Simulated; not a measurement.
The following input was run with an electronic-structure code.

```yaml
crystal:
  lattice:
    - [-2.8963446075, 2.8963446075, 4.5545655771]
    - [2.8963446075, -2.8963446075, 4.5545655771]
    - [2.8963446075, 2.8963446075, -4.5545655771]
  atoms:
    - { symbol: Ge, position: [0.0, 0.0, 0.0] }
    - { symbol: Ge, position: [0.75, 0.25, 0.5] }
    - { symbol: S, position: [0.375, 0.3488863062, 0.4738863062] }
    - { symbol: S, position: [0.6511136938, 0.125, 0.0261136938] }
    - { symbol: S, position: [0.875, 0.9011136938, 0.5261136938] }
    - { symbol: S, position: [0.0988863062, 0.625, 0.9738863062] }
basis:
  ecutwfc: 420
kpoints:
  mp_grid: { grid: [6, 6, 6] }
  band_path:
    path:
      - [[0.0, 0.0, 0.0], [0.0, 0.0, 0.5], [0.25, 0.25, 0.25], [0.0, 0.5, 0.0], [0.0, 0.0, 0.0], [0.5, 0.5, -0.5], [0.35109893, 0.64890107, -0.35109893]]
      - [[-0.35109893, 0.35109893, 0.35109893], [0.0, 0.0, 0.0]]
      - [[0.0, 0.0, 0.5], [-0.20219786, 0.20219786, 0.5]]
      - [[0.5, 0.5, -0.20219786], [0.5, 0.5, -0.5]]
    npoints: 14
hamiltonian:
  xc: pbe
scf:
  occupations: { method: gaussian, width: 0.02 }
  n_extra_bands: 15
output:
  forces: true
  stress: true
  eigenvalues: true
  populations: true
  dos: { projected: true, de: 0.02, nscf_kmesh: { grid: [9, 9, 9] } }
  bader: true
  write_density: true
  write_potential: true
  elf: true
  volumetric_format: npy
```

Run as
```bash
dft run input.yaml --threads 1 --pin off --max-ram 2560MiB --backend cpu --events-out ev --progress --plain --runs-dir out
```

The calculation used DFT PBE, scalar-relativistic, plane waves, PAW.

Part of what the program printed, abridged:

```
scf.n_extra_bands = 15 over 26 filled bands (N_el = 52.0): the run solves 41 bands
Pseudopotentials: kind: paw
Pseudopotential: Ge, paw, valence charge 14, recommended cutoff 420 eV (normal)
Pseudopotential: S, paw, valence charge 6, recommended cutoff 420 eV (normal)
Functional definition: PBE
Crystal: 6 atoms, lattice volume = 152.830 Å³
Basis set: ecut = 420 eV, 2975 PW (Γ), exchange–correlation on 90×90×90 points (8 copies of the dense FFT grid, shifted against one another)
Bands: 41, of which v1, the nominal top of the filled ones, is band 26 counted from 1 (25 counted from 0)
Symmetry: 8 space group operations
Space group: I-42d (ITA 122), of the structure as read, at distance tolerance 5.3e-5 Å
k-points: 30 of 216 (time reversal used)
Initial density: superposition of atomic densities (neutral atoms: chi_scale 0, normalization atom), corrected by the library's trained network
Initial wavefunctions: pseudopotential atomic-orbital guess
Functional: x = pbe(κ = 0.804, μ = 0.21951497), c = pbe(β = 0.06672455)
SCF iter   1: F=—  HF=-12200.115284 eV  |F-HF|=—  |Δ(HF+E_count)|=         —  Δρ=1.08e-3  dr2=1.24e-3  ethr=1.77e-3  ⟨swp⟩=6.0  Hψ=5638  notcnv=0  defer=63
SCF iter   2: F=—  HF=-12200.114034 eV  |F-HF|=—  |Δ(HF+E_count)|=   1.25e-3  Δρ=7.17e-4  dr2=4.59e-4  ethr=2.38e-6  ⟨swp⟩=2.0  Hψ=2346  notcnv=0  defer=242
SCF iter   3: F=—  HF=-12200.114145 eV  |F-HF|=—  |Δ(HF+E_count)|=   1.12e-4  Δρ=2.76e-4  dr2=7.74e-5  ethr=8.82e-7  ⟨swp⟩=2.5  Hψ=1706  notcnv=0  defer=242
SCF iter   4: F=—  HF=-12200.114346 eV  |F-HF|=—  |Δ(HF+E_count)|=   2.01e-4  Δρ=1.04e-4  dr2=1.12e-5  ethr=1.49e-7  ⟨swp⟩=2.0  Hψ=1467  notcnv=0  defer=242
SCF iter   5: F=—  HF=-12200.114346 eV  |F-HF|=—  |Δ(HF+E_count)|=   3.88e-7  Δρ=2.39e-5  dr2=1.22e-6  ethr=2.16e-8  ⟨swp⟩=2.0  Hψ=1767  notcnv=0  defer=242
SCF iter   6: F=-12200.114348 eV  HF=-12200.114348 eV  |F-HF|=1.27e-7  |Δ(HF+E_count)|=   1.45e-6  Δρ=6.62e-6  dr2=7.13e-8  ethr=1.92e-10  ⟨swp⟩=13.2  Hψ=8885  notcnv=0
SCF 1 converged in 6 iterations: F = -12200.114348 eV  dr2 = 7.13e-8
SCF converged after 6 iterations
Free energy (F): -12200.114348 eV
Harris-Foulkes:  -12200.114348 eV  (|F-HF|=1.27e-7)
Internal energy: -12200.114348 eV  (E = F + TS)
E sigma→0 (E₀):  -12200.114348 eV
Fermi energy:    4.655788 eV
--- Per-component energies (eV) ---
  E_band       = -473.206719
  E_kinetic    = 643.907706
  E_local      = -6793.163531  (includes V_loc(G=0)·N_el)
  E_nonlocal   = 956.123770
  E_hartree    = 2923.005025
  E_xc         = -535.855556
  E_vxc        = -473.960315  (∫ρ·V_xc dr)
  E_paw        = -6444.933774  (= ΣΔE_a)
  E_vpaw       = -652.133778  (= ΣTr[D̂ρ^β])
  E_aug_tail   = 0.000559  (compensation charges beyond the density's cutoff)
  E_ewald      = -2949.198544
  E_smearing   =  0.000000  (= −TS)
--- Forces (eV/Å), atoms counted from 1 ---
  atom   1  Ge     0.00000000     0.00000000     0.00000000
  atom   2  Ge     0.00000000     0.00000000     0.00000000
  atom   3  S      0.00038098     0.00000000     0.00000000
  atom   4  S      0.00000000    -0.00038098     0.00000000
  atom   5  S     -0.00038098     0.00000000     0.00000000
  atom   6  S      0.00000000     0.00038098     0.00000000
--- Stress (GPa, compression-positive) ---
        0.043609       0.000000       0.000000
        0.000000       0.043609       0.000000
        0.000000       0.000000       0.010140
  P = ⅓ Tr σ = 0.0325 GPa (0.325 kbar)
--- Band table (eV; the first three rows and the last of 30) ---
  k-point 0: bands = ["-20.9485", "-20.9370", "-20.9370", "-20.9324", "-20.9190", "-20.9190", "-20.8936", "-20.8921", "-20.8878", "-20.8839", "-10.4521", "-8.2159", "-8.2159", "-7.7961", "-5.4368", "-1.4666", "-1.0202", "-1.0202", "-0.1082", "0.4885", "2.0117", "2.0117", "2.0217", "3.0569", "3.0569", "3.3893", "5.9222", "6.8102", "6.8559", "8.6230", "8.6230", "9.3853", "10.7500", "10.8561", "10.8561", "11.8605", "12.3854", "12.5913", "13.1670", "13.6484", "13.6484"]
  k-point 1: bands = ["-20.9480", "-20.9384", "-20.9357", "-20.9312", "-20.9201", "-20.9201", "-20.8932", "-20.8912", "-20.8882", "-20.8842", "-10.3310", "-8.4468", "-8.2423", "-7.8641", "-5.1608", "-2.0996", "-0.8791", "-0.4085", "0.0782", "0.3990", "1.9921", "2.0252", "2.2126", "2.7250", "2.9878", "3.1610", "6.2449", "6.7717", "7.2912", "8.4317", "8.7834", "9.3718", "10.2851", "10.3650", "11.4983", "11.8051", "12.3530", "12.3933", "12.8954", "13.4112", "13.8980"]
  k-point 2: bands = ["-20.9465", "-20.9411", "-20.9324", "-20.9289", "-20.9231", "-20.9226", "-20.8921", "-20.8892", "-20.8891", "-20.8852", "-9.9901", "-8.9427", "-8.2697", "-8.0420", "-4.5181", "-2.9090", "-0.4711", "-0.0191", "0.2461", "0.6283", "1.4847", "2.0091", "2.5971", "2.7322", "2.9885", "3.0092", "6.2510", "6.4870", "7.7618", "8.3706", "8.7459", "9.1574", "9.5030", "10.6815", "11.1997", "11.7911", "12.2212", "12.5023", "13.0592", "13.2771", "13.7519"]
  k-point 29: bands = ["-20.9404", "-20.9404", "-20.9389", "-20.9389", "-20.9168", "-20.9168", "-20.8920", "-20.8920", "-20.8869", "-20.8869", "-9.4750", "-9.4750", "-8.2942", "-8.2942", "-3.5194", "-3.5194", "-0.2659", "-0.2659", "1.4187", "1.4187", "1.5735", "1.5735", "1.7728", "1.7728", "3.1673", "3.1673", "5.9614", "5.9614", "7.1405", "7.1405", "8.7214", "8.7214", "10.8879", "10.8879", "10.9601", "10.9601", "12.7344", "12.7344", "13.9913", "13.9913", "14.5116"]
--- Löwdin populations: 6 sites ---
  site symbol q [e]
     0     Ge     13.4026
     1     Ge     13.4026
     2      S      6.2152
     3      S      6.2152
     4      S      6.2152
     5      S      6.2152
  spilling = 0.006422 (of n_electrons = 52.000000)
--- Bader charges: 6 sites ---
  site symbol charge [e]  shift [e]
     0     Ge      1.3050     0.0037
     1     Ge      1.3050     0.0037
     2      S     -0.6525     0.0018
     3      S     -0.6525     0.0018
     4      S     -0.6525     0.0018
     5      S     -0.6525     0.0018
  estimated error of the sums over rays = 4.4e-4 e
```

The run converged.

The run took 2.8 min on 1 thread of Arm Neoverse V1, on a shared host, peak memory 0.68 GiB.